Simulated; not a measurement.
**GaN (P6_3mc): gap, valleys and masses**

```yaml
crystal:
  lattice:
    - [3.15181, 0.00000, 0.00000]
    - [-1.57591, 2.72955, 0.00000]
    - [0.00000, 0.00000, 5.13840]
  atoms:
    - { symbol: Ga, position: [0.33333, 0.66667, 0.99930] }
    - { symbol: Ga, position: [0.66667, 0.33333, 0.49930] }
    - { symbol: N, position: [0.33333, 0.66667, 0.37570] }
    - { symbol: N, position: [0.66667, 0.33333, 0.87570] }
```

Conventional cell: a = 3.152 Å, b = 3.152 Å, c = 5.138 Å, α = 90.00°, β = 90.00°, γ = 120.00°. Around Ga (atom 1) lie 4 N at 1.93 Å. Around N (atom 3) lie 4 Ga at 1.93 Å.

Computed, not measured; unless marked otherwise by LDA, all-electron LAPW, scalar-relativistic. k mesh 8×8×4, fixed occupations, basis error target 1 meV/atom. The cell was relaxed by PAW under this functional.

Extrema are searched on a 12×12×6 mesh and refined by Newton steps; masses come from band slopes 0.005 Å⁻¹ away, 1/m* = (1/ħ²) d²E/dk², negative for holes (the finite step makes the lightest masses up to about 3 % heavy). k is in units of the reciprocal vectors.

Task: Where are the band edges, and is the gap direct?

Result: The valence maximum lies at Gamma (0.000, 0.000, 0.000) and the conduction minimum at Gamma (0.000, 0.000, 0.000), so the Kohn-Sham gap of 2.135 eV is direct.

Task: What are the electron masses at the edge?

Result: The principal masses are 0.176, 0.196, 0.196 mₑ. One valley has a density-of-states mass (m₁m₂m₃)^(1/3) = 0.189; the direction-averaged conductivity mass 3/Σ(1/mᵢ) is 0.189 mₑ.

Task: Several bands lie at or near the hole edge, or its surface isn't an ellipsoid. What are the masses by direction?

Result: 

```json
{"direction": "x", "branch from the edge": "1", "its level at the point (eV from the edge)": "0.000", "m*/mₑ": "-2.16"}
{"direction": "x", "branch from the edge": "2", "its level at the point (eV from the edge)": "0.000", "m*/mₑ": "-0.185"}
{"direction": "x", "branch from the edge": "3", "its level at the point (eV from the edge)": "-0.053", "m*/mₑ": "-1.55"}
{"direction": "y", "branch from the edge": "1", "its level at the point (eV from the edge)": "0.000", "m*/mₑ": "-2.16"}
{"direction": "y", "branch from the edge": "2", "its level at the point (eV from the edge)": "0.000", "m*/mₑ": "-0.185"}
{"direction": "y", "branch from the edge": "3", "its level at the point (eV from the edge)": "-0.053", "m*/mₑ": "-1.55"}
{"direction": "z", "branch from the edge": "1", "its level at the point (eV from the edge)": "0.000", "m*/mₑ": "-2.03"}
{"direction": "z", "branch from the edge": "2", "its level at the point (eV from the edge)": "0.000", "m*/mₑ": "-2.03"}
{"direction": "z", "branch from the edge": "3", "its level at the point (eV from the edge)": "-0.053", "m*/mₑ": "-0.153"}
{"direction": "x+y", "branch from the edge": "1", "its level at the point (eV from the edge)": "0.000", "m*/mₑ": "-2.16"}
{"direction": "x+y", "branch from the edge": "2", "its level at the point (eV from the edge)": "0.000", "m*/mₑ": "-0.185"}
{"direction": "x+y", "branch from the edge": "3", "its level at the point (eV from the edge)": "-0.053", "m*/mₑ": "-1.55"}
{"direction": "x+z", "branch from the edge": "1", "its level at the point (eV from the edge)": "0.000", "m*/mₑ": "-2.09"}
{"direction": "x+z", "branch from the edge": "2", "its level at the point (eV from the edge)": "0.000", "m*/mₑ": "-0.342"}
{"direction": "x+z", "branch from the edge": "3", "its level at the point (eV from the edge)": "-0.053", "m*/mₑ": "-0.277"}
{"direction": "y+z", "branch from the edge": "1", "its level at the point (eV from the edge)": "0.000", "m*/mₑ": "-2.09"}
{"direction": "y+z", "branch from the edge": "2", "its level at the point (eV from the edge)": "0.000", "m*/mₑ": "-0.342"}
{"direction": "y+z", "branch from the edge": "3", "its level at the point (eV from the edge)": "-0.053", "m*/mₑ": "-0.277"}
{"direction": "x+y+z", "branch from the edge": "1", "its level at the point (eV from the edge)": "0.000", "m*/mₑ": "-2.11"}
{"direction": "x+y+z", "branch from the edge": "2", "its level at the point (eV from the edge)": "0.000", "m*/mₑ": "-0.267"}
{"direction": "x+y+z", "branch from the edge": "3", "its level at the point (eV from the edge)": "-0.053", "m*/mₑ": "-0.38"}
```

Task: Along the Cartesian direction x the conduction slope is 0.1942 eV·Å one step out. What is it four steps out, and what does that say?

Result: 0.7706 eV·Å, 3.969 times the first; a parabola would give 4, so the band is nearly parabolic here.

Task: What electronic dielectric constant and refractive index follow from the same bands (independent particles)?

Result: ε∞ = (5.81, 5.81, 5.98), so n ≈ √ε∞ = 2.42 (mean over directions) well under the gap and the normal reflectivity is ((n − 1)/(n + 1))² = 0.173. With the conductivity mass, a hydrogenic donor screened by ε∞ alone would bind by 13.6 eV × m*/ε∞² = 75 meV; static screening by the ions makes it shallower. Local fields, left out here, lower ε∞ by several per cent.

Task: What gap does PAW give in the same cell?

Result: 2.128 eV, -7 meV from the LAPW value.

Task: Cells strained by ±0.5 % (all lengths, zz alone, equal engineering shears γ in yz, zx, xy; ions relaxed) give deformation potentials. How do the edge levels move, in eV per unit strain against the centre of the top valence set?

Result: 

```csv
point,k,side,bands,level (eV),d/dlnV,d/dε_zz,d/dγ,split/ε_zz,split/γ
Gamma,0.00 0.00 0.00,valence,2,0.000,0.00,0.00,0.00*,0.00,5.56
Gamma,0.00 0.00 0.00,conduction,1,2.135,-6.76,-10.56,-0.17*,–,–
A,0.00 0.00 -0.50,conduction,2,4.399,-6.47,-4.92,-0.17,0.00,0.14
M,-0.50 0.00 0.00,valence,1,-1.050,1.28,0.29,4.84,–,–
M,-0.50 0.00 0.00,conduction,1,5.002,-2.79,2.60,10.44,–,–
M,-0.50 0.50 0.00,valence,1,-1.050,1.28,0.29,-5.18,–,–
M,-0.50 0.50 0.00,conduction,1,5.002,-2.79,2.60,-10.78,–,–
M,0.00 -0.50 0.00,valence,1,-1.050,1.28,0.29,-0.17,–,–
M,0.00 -0.50 0.00,conduction,1,5.002,-2.79,2.60,-0.17,–,–
L,-0.50 0.00 -0.50,conduction,2,4.387,-3.09,-8.02,2.44,0.00,8.00
L,-0.50 0.50 -0.50,conduction,2,4.387,-3.09,-8.02,-2.78,0.00,2.14
L,0.00 -0.50 -0.50,conduction,2,4.387,-3.09,-8.02,-0.17,0.00,5.85
```

Sets with another level within 0.15 eV are left out, since it mixes in under strain; the reference set stays in any case. Entries marked * vanish by symmetry to first order; what they show is the residue of the finite step. These cells use a basis error target of 0.5 meV/atom.

Limits of these numbers: no spin-orbit coupling on heavy atoms; semilocal gaps are low, and what follows the gap (onsets, screening, light masses) shifts with it; without spin-orbit coupling, bands that meet at the valence top are not the light and heavy holes of experiment; the frozen-core PAW files of the compared runs were fitted under PBE, their cores solved anew for this functional.

Timing: 10 timed runs behind this (inputs of 4 atoms) took 2.8 s to 5.7 min of wall time each (median 66 s), on 2 threads of Arm Neoverse V1. Of these: LDA band structure, 1.9 min. Launch command: `dft run input.yaml --threads 2 --pin off --max-ram 6144MiB --backend cpu --events-out ev --progress --plain --runs-dir out`. The hosts were shared, so the times are rough. The program was a development build.
